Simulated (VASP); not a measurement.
Write the native input for VASP 6.6.1 that does the following.

| Property | Result |
| --- | --- |
| Task | single point |
| Functional | PBE |
| Dispersion | D3(BJ) |
| Potentials or basis | VASP PAW PBE potentials, release 64 (S, Sn_d) |
| Cutoff | 520 eV |
| k mesh | 9 × 9 × 1 |
| Occupations | gaussian, width 0.05 eV |
| Spin | no spin polarisation |
| Dipole correction | yes |
| Further INCAR settings | ALGO = Normal; EDIFF = 1e-06; NBANDS = 20 |

The structure of SnS2 lies in POSCAR:

```
SnS2
1.0
    3.6646491200      0.0000000000      0.0000000000
   -1.8323245600      3.1736792339      0.0000000000
    0.0000000000      0.0000000000     23.4365428190
S Sn
2 1
Direct
    0.0000000000      0.0000000000      0.1920078415
    0.6666666667      0.3333333333      0.3186592608
    0.3333333333      0.6666666667      0.2553340269
```

The cell isn't the ideal one: the lower layer alone in the bilayer's cell.

One way to write it, as run:

INCAR

```
PREC     = Accurate       # precision mode
ENCUT    = 520            # plane-wave cutoff, eV
EDIFF    = 1E-6           # SCF threshold, eV
ISMEAR   = 0              # smearing method
SIGMA    = 0.05           # smearing width, eV
LREAL    = F              # projectors in reciprocal space
LASPH    = T              # aspherical terms in the spheres
NELM     = 100            # most SCF steps
ALGO     = Normal         # electronic algorithm
ISIF     = 2              # what is computed and relaxed
LWAVE    = F              # write WAVECAR
LCHARG   = T              # write CHGCAR
LDIPOL   = T            
IDIPOL   = 3            
DIPOL    = 0.5 0.5 0.255
GGA      = PE             # functional
IVDW     = 12             # dispersion correction
LELF     = T              # ELF
LVHAR    = T            
LVACPOTAV= T            
NBANDS   = 20             # bands
```

KPOINTS

```
Automatic mesh
0
Gamma
  9 9 1
```

Potentials or basis: VASP PAW PBE potentials, release 64 (S, Sn_d).

Launch:

```console
$ cat potpaw_PBE.64/S/POTCAR potpaw_PBE.64/Sn_d/POTCAR > POTCAR
$ mpirun -np 1 vasp_std > vasp.out
```

Results of the run:

```
Largest force                          : 0.008 eV/Å
Band gap on the k mesh                 : 1.63 eV, indirect (least direct gap 1.88 eV)
Dispersion energy per atom             : -0.232 eV
Ionisation potential of the upper face : 6.75 eV
```

Caveat: spin-orbit coupling is left out, which moves the levels of the heavy elements.

Run time: 65 s on 1 thread of Intel(R) Xeon(R) 6975P-C (Granite Rapids), on a shared host, peak memory 0.38 GiB.
